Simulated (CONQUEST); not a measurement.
YGa2 under changes of volume

One of the cells (21.104 Å³/atom); the others are scaled copies at fixed shape and fractional positions:

```xyz
6
Lattice="4.1110 0.0000 0.0000 0.0000 4.2170 0.0000 0.0000 0.0000 7.3041" Properties=species:S:1:pos:R:3 pbc="T T T"
Y     0.0000    0.0000    0.0000
Y     0.0000    2.1085    3.6520
Ga    2.0555    0.0000    4.8694
Ga    2.0555    2.1085    1.2173
Ga    2.0555    0.0000    2.4347
Ga    2.0555    2.1085    6.0867
```

| Property | Result |
| --- | --- |
| Program | CONQUEST 1.3 |
| Functional | PBE |
| Potentials or basis | PseudoDojo NC PBE, DZP, grid of 40 × 40 × 72 points |
| k mesh | 7 × 6 × 4 |
| Occupations | fermi-dirac, width 0.05 eV |
| Spin | no spin polarisation |

```tsv
volume (Å³/atom)	energy over the lowest point (meV/atom)	pressure (GPa)	largest force (eV/Å)
19.838	23.45	6.0	0.004
20.260	10.04	4.2	0.001
20.682	2.35	1.9	0.007
21.104	0.00	0.0	0.001
21.526	1.69	-1.2	0.006
21.948	5.99	-2.2	0.002
22.370	?	?	?
```

**Question.** What does the run at 22.370 Å³/atom give?

**Answer.** Energy over the lowest point 13.95 meV/atom; pressure -3.8 GPa; largest force 0.002 eV/Å.

Worked out: A Birch-Murnaghan fit of order 3 (a polynomial in V^(-2/3)) to the other rows has its minimum at 21.14 Å³/atom with B0 = V·E''(V) = 73 GPa (rough, since the energies scatter) at fixed shape and positions, which overstates the stiffness. It gives 12.78 meV/atom at 22.370 Å³/atom, against the run's 13.95, and -dE/dV = -2.9 GPa, against -3.8.

Energies are extrapolated to zero smearing.

Caveats: the basis of atomic orbitals isn't converged, which shifts pressures, moduli and gaps.

Timing: 7 timed runs behind this (PBE equation of state) needed 2.1 to 2.6 min of wall time each (median 2.3 min), on one thread of Intel Xeon Platinum 8488C (Sapphire Rapids). Launch command: `OMP_NUM_THREADS=1 Conquest`. The hosts were shared with other jobs, which can slow a run.
